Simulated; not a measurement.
## Levels of theory for NaCoO2 (R-3m)

What experiment reports for this phase, and the runs try to reproduce:
- lattice constant a: 2.88627 ± 2e-05 Å (a, hexagonal setting; 300 K; synchrotron powder XRD, Rietveld; powder; “Thermal Expansion in Layered NaxMO2”, 2018, pmc:5838218)
- lattice constant c: 15.5868 ± 0.00012 Å (c, hexagonal setting; 300 K; synchrotron powder XRD, Rietveld; powder; “Thermal Expansion in Layered NaxMO2”, 2018, pmc:5838218)
- Raman mode: 486.5 cm⁻¹ (Eg, in-plane O vibration; 300 K; Raman, 514.5 nm excitation; powder; “Raman Spectroscopy Study of alpha-, beta-, gamma-NaxCoO2 and gamma-(Ca,Sr)xCoO2”, 2006, arxiv:cond-mat/0602489)
- Raman mode: 586.4 cm⁻¹ (A1g, out-of-plane O vibration; 300 K; Raman, 514.5 nm excitation; powder; “Raman Spectroscopy Study of alpha-, beta-, gamma-NaxCoO2 and gamma-(Ca,Sr)xCoO2”, 2006, arxiv:cond-mat/0602489)

The calculated numbers come from an electronic-structure code. Calculated for a static, non-magnetic cell.

The cell is a 4-atom cell of NaCoO2 (R-3m) from a materials database; cell and atoms were relaxed with r2SCAN. It is trigonal, R-3m (No. 166); conventional cell a = 2.882 Å, c = 15.481 Å, 9.28 Å³ an atom. Around Na lie 6 O at 2.31 Å; around Co lie 6 O at 1.93 Å; around O lie 3 Co at 1.93 Å and 3 Na at 2.31 Å.

```yaml
crystal:
  lattice:
    - [1.44075, 0.83182, 5.16018]
    - [-1.44075, 0.83182, 5.16018]
    - [0.00000, -1.66364, 5.16018]
  atoms:
    - { symbol: Na, position: [0.00000, 0.00000, 0.00000] }
    - { symbol: Co, position: [0.50000, 0.50000, 0.50000] }
    - { symbol: O, position: [0.23018, 0.23018, 0.23018] }
    - { symbol: O, position: [0.76982, 0.76982, 0.76982] }
```

Relaxed lattice by functional, symmetry kept:
```
functional    k mesh  a (Å)   c (Å)  volume (Å³/atom)
       PBE  10×10×10  2.927  15.595              9.64
    r2SCAN  10×10×10  2.882  15.481              9.28
    PBEsol  10×10×10  2.890  15.366              9.26
       LDA  10×10×10  2.858  15.068              8.88
     HSE06     6×6×6  2.868  15.589              9.25
```

On this one geometry the levels give:
```
   level    k mesh  gap (eV)      kind                                            edges  least direct gap (eV)       rough cost
     LDA  10×10×10      0.75  indirect  (0.370, 0.370, -0.458) → (0.240, 0.240, -0.495)                   0.82   7 core-seconds
  r2SCAN  10×10×10      1.77  indirect  (0.370, 0.370, -0.458) → (0.240, 0.240, -0.495)                   1.88  16 core-seconds
   HSE06     8×8×8      4.10  indirect  (0.370, 0.370, -0.458) → (0.240, 0.240, -0.495)                   4.24  10 core-minutes
DDH-PBE0     8×8×8      3.03  indirect  (0.370, 0.370, -0.458) → (0.240, 0.240, -0.495)                   3.13  10 core-minutes
    PBE0     8×8×8      4.88  indirect  (0.370, 0.370, -0.458) → (0.240, 0.240, -0.495)                   5.03   9 core-minutes
```
Wave cutoffs: 420 eV, 500 eV (r2SCAN).
Points off the special ones are mesh points or PBE's searched band edges, reused at the other levels. PBE's own run along the path (1.03 eV) came before the search for the edges and missed one, so it isn't listed. Set aside, since their points miss a band edge that the other levels read or their mesh is too coarse: LC-ωPBE.
Costs come from shared machines and give only the order. The runs had 2 threads of Arm Neoverse V1 (shared host).

With HSE06 the valence top lies at k = (0.370, 0.370, -0.458) and the conduction bottom at k = (0.240, 0.240, -0.495), 4.10 eV higher; the smallest vertical gap, at k = (1/4, 1/4, -1/2), is 4.24 eV.

All these functionals give a gap of the same kind, indirect.

On the PBEsol cell (a = 2.890 Å, c = 15.366 Å), with PBEsol: All optical modes at Γ are real, from 196 to 576 cm⁻¹ without the longitudinal term; this says nothing of other wave vectors. With the long-range field the highest mode reaches 598 cm⁻¹. The clamped-ion dielectric constant comes out as 10.02 along x and y, 4.14 along z. With the ions relaxed, ε⁰ is 13.2 along x and y, 6.6 along z. Born charges, averaged over directions: Na +1.14, Co +1.97, O -1.55 e.

Set against measured values:
- Lattice constant a, measured 2.8863 Å: PBE 2.927 (+1.4 %), r2SCAN 2.882 (-0.2 %), PBEsol 2.890 (+0.1 %), LDA 2.858 (-1.0 %), HSE06 2.868 (-0.6 %).
- Lattice constant c, measured 15.5868 Å: PBE 15.595 (+0.1 %), r2SCAN 15.481 (-0.7 %), PBEsol 15.366 (-1.4 %), LDA 15.068 (-3.3 %), HSE06 15.589 (0.0 %).
- Raman mode at 486 cm⁻¹ (Eg, in-plane O vibration): the nearest PBEsol mode at Γ lies at 468 cm⁻¹ (-3.9 %).
- Raman mode at 586 cm⁻¹ (A1g, out-of-plane O vibration): the nearest PBEsol mode at Γ lies at 576 cm⁻¹ (-1.8 %).
The calculated lattice is static; the measured one holds thermal expansion and zero-point motion. Reports marked as nanostructured, strained, doped, implanted or mixed samples, and transport gaps, were set aside. Modes are paired by degeneracy and infrared activity, where the label gives them, and frequency; they are harmonic.

Coordinates of k points refer to the reciprocal vectors of the primitive cell of the runs.
